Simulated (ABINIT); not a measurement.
# Sn2Ir (Fm-3m) in ABINIT: convergence with k mesh

Aim: find how far k mesh must go before the results for Sn2Ir settle, at PBE. This setting moves, with any that are tied to it; all else stays.

Everything below comes from runs of ABINIT 10.8.3 (patched build). Logs are shortened: lines on timing, memory, paths and dates and some standing lists are left out, and cuts for length are marked. The log counts tension as positive stress, the text compression.

## (1) Starting point

It takes space group Fm-3m (No. 225, cubic). The conventional cell has a = 6.338 Å, b = 6.338 Å, c = 6.338 Å, α = 90.00°, β = 90.00°, γ = 90.00°. Ir (site symmetry m-3m) has 8 Sn at 2.74 Å as nearest neighbours. Around Sn (site symmetry -43m) lie 4 Ir at 2.74 Å.

## (2) With k mesh 1 × 1 × 1

Contents of run.abi:

```
# Pseudopotentials
pp_dirpath "./"
pseudos "Ir.upf, Sn.upf"

# Structure
acell 8.469077441 8.469077441 8.469077441
rprim
     0.0000000000     0.7071067812     0.7071067812
     0.7071067812     0.0000000000     0.7071067812
     0.7071067812     0.7071067812     0.0000000000
ntypat 2
znucl 77 50
natom 3
typat 1 2 2
xcart
     0.0000000000     0.0000000000     0.0000000000
     4.7535000000     4.7535000000     4.7535000000
     1.5845000000     1.5845000000     1.5845000000 Angstrom

# Plane-wave basis
ecut 36.0

# k points
kptopt 1
ngkpt 1 1 1
nshiftk 1
shiftk 0.0 0.0 0.0

# Exchange and correlation
ixc 11

# Bands and occupations
nband 27
occopt 4
tsmear 0.05 eV

# SCF cycle
nstep 100
tolvrs 1.0e-10

# Output
iomode 3
prtwf 0
prtden 0
prteig 0
prtebands 0
enunit 1
```

Potentials or basis: PseudoDojo NC SR PBE v0.5 standard.

On the command line:

```sh
> abinit run.abi > log 2>&1
```

run.abo:

```text
.Version 10.8.3 of ABINIT
 Symmetries : space group Fm -3 m (#225); Bravais cF (face-center cubic)
================================================================================
 Values of the parameters that define the memory need of the present run
     intxc =       0    ionmov =       0      iscf =       7    lmnmax =       8
     lnmax =       8     mgfft =      48  mpssoang =       4    mqgrid =    3001
     natom =       3  nloc_mem =       1    nspden =       1   nspinor =       1
    nsppol =       1      nsym =      48    n1xccc =    2501    ntypat =       2
    occopt =       4   xclevel =       2
       mpw =        2239          nfft =      110592          nkpt =           1
================================================================================
================================================================================

--------------------------------------------------------------------------------
------------- Echo of variables that govern the present computation ------------
--------------------------------------------------------------------------------
 -outvars: echo values of preprocessed input variables --------
            acell      8.4690774410E+00  8.4690774410E+00  8.4690774410E+00 Bohr
              amu      1.92220000E+02  1.18710000E+02
             ecut      3.60000000E+01 Hartree
           enunit           1
              ixc          11
         kptrlatt        1    0    0      0    1    0      0    0    1
          kptrlen      8.46907744E+00
            natom           3
            nband          27
            ngfft          48      48      48
             nkpt           1
            nstep         100
             nsym          48
           ntypat           2
           occopt           4
           prtden           0
        prtebands           0
           prteig           0
            prtwf           0
            rprim      0.0000000000E+00  7.0710678120E-01  7.0710678120E-01
                       7.0710678120E-01  0.0000000000E+00  7.0710678120E-01
                       7.0710678120E-01  7.0710678120E-01  0.0000000000E+00
          spgroup         225
           tolvrs      1.00000000E-10
           tsmear      1.83746611E-03 Hartree
            typat      1  2  2
           xangst      0.0000000000E+00  0.0000000000E+00  0.0000000000E+00
                       4.7534999969E+00  4.7534999969E+00  4.7534999969E+00
                       1.5844999990E+00  1.5844999990E+00  1.5844999990E+00
            xcart      0.0000000000E+00  0.0000000000E+00  0.0000000000E+00
                       8.9828131336E+00  8.9828131336E+00  8.9828131336E+00
                       2.9942710445E+00  2.9942710445E+00  2.9942710445E+00
             xred      0.0000000000E+00  0.0000000000E+00  0.0000000000E+00
                       7.5000000000E-01  7.5000000000E-01  7.5000000000E-01
                       2.5000000000E-01  2.5000000000E-01  2.5000000000E-01
            znucl       77.00000   50.00000

================================================================================

 chkinp: Checking input parameters for consistency.

================================================================================
[... 119 lines left out ...]
 reduced coordinates (array xred) for    3 atoms
       0.000000000000      0.000000000000      0.000000000000
       0.750000000000      0.750000000000      0.750000000000
       0.250000000000      0.250000000000      0.250000000000
 rms dE/dt=  5.0076E-30; max dE/dt=  8.4145E-30; dE/dt below (all hartree)
    1       0.000000000000      0.000000000000      0.000000000000
    2       0.000000000000      0.000000000000     -0.000000000000
    3      -0.000000000000     -0.000000000000      0.000000000000

 cartesian coordinates (angstrom) at end:
    1      0.00000000000000     0.00000000000000     0.00000000000000
    2      4.75349999685453     4.75349999685453     4.75349999685453
    3      1.58449999895151     1.58449999895151     1.58449999895151

 cartesian forces (hartree/bohr) at end:
    1     -0.00000000000000    -0.00000000000000     0.00000000000000
    2      0.00000000000000     0.00000000000000    -0.00000000000000
    3     -0.00000000000000    -0.00000000000000     0.00000000000000
 frms,max,avg= 7.2653605E-31 1.5807405E-30   0.000E+00  0.000E+00  0.000E+00 h/b

 cartesian forces (eV/Angstrom) at end:
    1     -0.00000000000000    -0.00000000000000     0.00000000000000
    2      0.00000000000000     0.00000000000000    -0.00000000000000
    3     -0.00000000000000    -0.00000000000000     0.00000000000000
 frms,max,avg= 3.7359986E-29 8.1284943E-29   0.000E+00  0.000E+00  0.000E+00 e/A
 length scales=  8.469077441000  8.469077441000  8.469077441000 bohr
              =  4.481642776109  4.481642776109  4.481642776109 angstroms
 Fermi (or HOMO) energy (eV) =  13.13520   Average Vxc (eV)= -11.46500
 Eigenvalues (   eV  ) for nkpt=   1  k points:
 kpt#   1, nband= 27, wtk=  1.00000, kpt=  0.0000  0.0000  0.0000 (reduced coord)
 -83.34059  -40.08635  -40.08635  -40.08635  -11.16059  -11.16059  -11.02484  -11.02484
 -11.02484  -10.85055  -10.85055  -10.85055  -10.72363  -10.72363   -1.95294    4.80446
   4.80446    4.80446    6.72604    6.72604    7.67502   13.13073   13.13073   13.13073
  13.21638   13.21638   13.21638

--- !EnergyTerms
iteration_state     : {dtset: 1, }
comment             : Components of total free energy in Hartree
kinetic             :  1.26716035733058E+02
hartree             :  5.76621030339582E+01
xc                  : -6.61629377043472E+01
Ewald energy        : -1.80048388350329E+02
psp_core            :  9.74061930279390E+00
local_psp           : -1.81743205348199E+02
non_local_psp       : -3.83591223096026E+01
internal            : -2.72194895642668E+02
'-kT*entropy'       : -1.57815343711116E-03
total_energy        : -2.72196473796105E+02
total_energy_eV     : -7.40684338325986E+03
band_energy         : -1.90883355334598E+01
...

 Cartesian components of stress tensor (hartree/bohr^3)
  sigma(1 1)= -1.91551446E-03  sigma(3 2)=  0.00000000E+00
  sigma(2 2)= -1.91551446E-03  sigma(3 1)=  0.00000000E+00
  sigma(3 3)= -1.91551446E-03  sigma(2 1)=  0.00000000E+00

-Cartesian components of stress tensor (GPa)         [Pressure=  5.6356E+01 GPa]
- sigma(1 1)= -5.63563812E+01  sigma(3 2)=  0.00000000E+00
- sigma(2 2)= -5.63563812E+01  sigma(3 1)=  0.00000000E+00
- sigma(3 3)= -5.63563812E+01  sigma(2 1)=  0.00000000E+00

== END DATASET(S) ==============================================================
================================================================================

 -outvars: echo values of variables after computation  --------
            acell      8.4690774410E+00  8.4690774410E+00  8.4690774410E+00 Bohr
           etotal     -2.7219647380E+02
            fcart     -1.7563783049E-31 -1.7563783049E-31  5.2691349146E-31
                       5.2691349146E-31  5.2691349146E-31 -1.5807404744E-30
                      -3.5127566097E-31 -3.5127566097E-31  1.0538269829E-30
            rprim      0.0000000000E+00  7.0710678120E-01  7.0710678120E-01
                       7.0710678120E-01  0.0000000000E+00  7.0710678120E-01
                       7.0710678120E-01  7.0710678120E-01  0.0000000000E+00
           strten     -1.9155144623E-03 -1.9155144623E-03 -1.9155144623E-03
                       0.0000000000E+00  0.0000000000E+00  0.0000000000E+00
           xangst      0.0000000000E+00  0.0000000000E+00  0.0000000000E+00
                       4.7534999969E+00  4.7534999969E+00  4.7534999969E+00
                       1.5844999990E+00  1.5844999990E+00  1.5844999990E+00
             xred      0.0000000000E+00  0.0000000000E+00  0.0000000000E+00
                       7.5000000000E-01  7.5000000000E-01  7.5000000000E-01
                       2.5000000000E-01  2.5000000000E-01  2.5000000000E-01
 Calculation completed.
```

It took 9 s on 1 thread of Arm Neoverse V1, shared host; peak memory 0.08 GiB.

What came out:

```
Free energy                                           : -7406.8434 eV
Pressure                                              : 56.4 GPa
Band gap on the k mesh                                : none (metal or under the smearing width)
Valence electrons inside the program's atomic spheres : Ir 13.27; Sn 10.70
```

## (3) With k mesh 2 × 2 × 2

Changes to run.abi since step 2:

```diff
@@ -24,3 +24,3 @@
 kptopt 1
-ngkpt 1 1 1
+ngkpt 2 2 2
 nshiftk 1
```

Potentials or basis: PseudoDojo NC SR PBE v0.5 standard.

On the command line:

```sh
> abinit run.abi > log 2>&1
```

Wall time 13 s (1 thread of Arm Neoverse V1, shared host); peak memory 0.09 GiB.

The run converged. Its results:

| Quantity | Value |
| --- | --- |
| Free energy | -7422.9386 eV |
| Pressure | 3.5 GPa |
| Band gap on the k mesh | none (metal or under the smearing width) |
| Valence electrons inside the program's atomic spheres | Ir 13.39; Sn 10.53 |

## (4) With k mesh 3 × 3 × 3

Changes to run.abi since step 3:

```diff
@@ -24,3 +24,3 @@
 kptopt 1
-ngkpt 2 2 2
+ngkpt 3 3 3
 nshiftk 1
```

On the command line:

```sh
> abinit run.abi > log 2>&1
```

Wall time 27 s (1 thread of Arm Neoverse V1, shared host); peak memory 0.09 GiB.

It converged, with:

```
Free energy                                           : -7423.1402 eV
Pressure                                              : 4.1 GPa
Band gap on the k mesh                                : none (metal or under the smearing width)
Valence electrons inside the program's atomic spheres : Ir 13.44; Sn 10.52
```

## (5) With k mesh 4 × 4 × 4

Changes to run.abi since step 4:

```diff
@@ -24,3 +24,3 @@
 kptopt 1
-ngkpt 3 3 3
+ngkpt 4 4 4
 nshiftk 1
```

On the command line:

```sh
> abinit run.abi > log 2>&1
```

Wall time 48 s (1 thread of Arm Neoverse V1, shared host); peak memory 0.1 GiB.

The run converged. Its results:

```yaml
Free_energy: -7423.2263 eV
Pressure: 4.6 GPa
Band_gap_on_the_k_mesh: none (metal or under the smearing width)
Valence_electrons_inside_the_program's_atomic_spheres: Ir 13.45; Sn 10.52
```

## (6) With k mesh 5 × 5 × 5

Changes to run.abi since step 5:

```diff
@@ -24,3 +24,3 @@
 kptopt 1
-ngkpt 4 4 4
+ngkpt 5 5 5
 nshiftk 1
```

Potentials or basis: PseudoDojo NC SR PBE v0.5 standard.

On the command line:

```sh
> abinit run.abi > log 2>&1
```

Run time: 69 s. Hardware: 1 thread of Arm Neoverse V1, shared host; peak memory 0.1 GiB.

Results (log left out):

```yaml
Free_energy: -7423.2662 eV
Pressure: 6.2 GPa
Band_gap_on_the_k_mesh: none (metal or under the smearing width)
Valence_electrons_inside_the_program's_atomic_spheres: Ir 13.47; Sn 10.53
```

## (7) With k mesh 6 × 6 × 6

Changes to run.abi since step 6:

```diff
@@ -24,3 +24,3 @@
 kptopt 1
-ngkpt 5 5 5
+ngkpt 6 6 6
 nshiftk 1
```

On the command line:

```sh
> abinit run.abi > log 2>&1
```

Wall time 1.7 min (1 thread of Arm Neoverse V1, shared host); peak memory 0.11 GiB.

It converged, with:

```yaml
Free_energy: -7423.2886 eV
Pressure: 5.6 GPa
Band_gap_on_the_k_mesh: none (metal or under the smearing width)
Valence_electrons_inside_the_program's_atomic_spheres: Ir 13.46; Sn 10.53
```

## (8) With k mesh 7 × 7 × 7

Changes to run.abi since step 7:

```diff
@@ -24,3 +24,3 @@
 kptopt 1
-ngkpt 6 6 6
+ngkpt 7 7 7
 nshiftk 1
```

On the command line:

```sh
> abinit run.abi > log 2>&1
```

Wall time 2.1 min (1 thread of Arm Neoverse V1, shared host); peak memory 0.12 GiB.

It converged, with:

| Item | Value |
| --- | --- |
| Free energy | -7423.2999 eV |
| Pressure | 5.5 GPa |
| Band gap on the k mesh | none (metal or under the smearing width) |
| Valence electrons inside the program's atomic spheres | Ir 13.46; Sn 10.53 |

## (9) With k mesh 9 × 9 × 9

Changes to run.abi since step 8:

```diff
@@ -24,3 +24,3 @@
 kptopt 1
-ngkpt 7 7 7
+ngkpt 9 9 9
 nshiftk 1
```

Potentials or basis: PseudoDojo NC SR PBE v0.5 standard.

On the command line:

```sh
> abinit run.abi > log 2>&1
```

Wall time 3.7 min (1 thread of Arm Neoverse V1, shared host); peak memory 0.15 GiB.

It converged, with:

| Item | Value |
| --- | --- |
| Free energy | -7423.2934 eV |
| Pressure | 6.0 GPa |
| Band gap on the k mesh | none (metal or under the smearing width) |
| Valence electrons inside the program's atomic spheres | Ir 13.46; Sn 10.53 |

## (10) With k mesh 10 × 10 × 10

Changes to run.abi since step 9:

```diff
@@ -24,3 +24,3 @@
 kptopt 1
-ngkpt 9 9 9
+ngkpt 10 10 10
 nshiftk 1
```

On the command line:

```sh
> abinit run.abi > log 2>&1
```

Wall time 5.2 min (1 thread of Arm Neoverse V1, shared host); peak memory 0.17 GiB.

The run converged. Its results:

```yaml
Free_energy: -7423.2902 eV
Pressure: 6.0 GPa
Band_gap_on_the_k_mesh: none (metal or under the smearing width)
Valence_electrons_inside_the_program's_atomic_spheres: Ir 13.46; Sn 10.53
```

## (11) Summary

| k mesh | energy less the tightest run (meV/atom) | pressure (GPa) | SCF cycles | CPU time (s) | peak memory (GiB) |
| --- | --- | --- | --- | --- | --- |
| 1 × 1 × 1 | 5482.26 | 56.36 | 25 | 9 | 0.08 |
| 2 × 2 × 2 | 117.18 | 3.52 | 13 | 13 | 0.09 |
| 3 × 3 × 3 | 49.97 | 4.12 | 14 | 27 | 0.09 |
| 4 × 4 × 4 | 21.28 | 4.57 | 14 | 48 | 0.1 |
| 5 × 5 × 5 | 7.98 | 6.15 | 14 | 69 | 0.1 |
| 6 × 6 × 6 | 0.52 | 5.58 | 14 | 100 | 0.11 |
| 7 × 7 × 7 | -3.25 | 5.53 | 13 | 130 | 0.12 |
| 9 × 9 × 9 | -1.10 | 5.97 | 13 | 220 | 0.15 |
| 10 × 10 × 10 | 0.00 | 6.04 | 14 | 310 | 0.17 |

Against the tightest run, the pressure stays within 0.1 GPa from 9 × 9 × 9 on. Not settled before the last step: the energy (to 1 meV/atom). Meshes of other sizes hit other points, so gaps and Fermi surfaces needn't settle smoothly. The tightest run that finished is the yardstick and may itself not be fully converged.
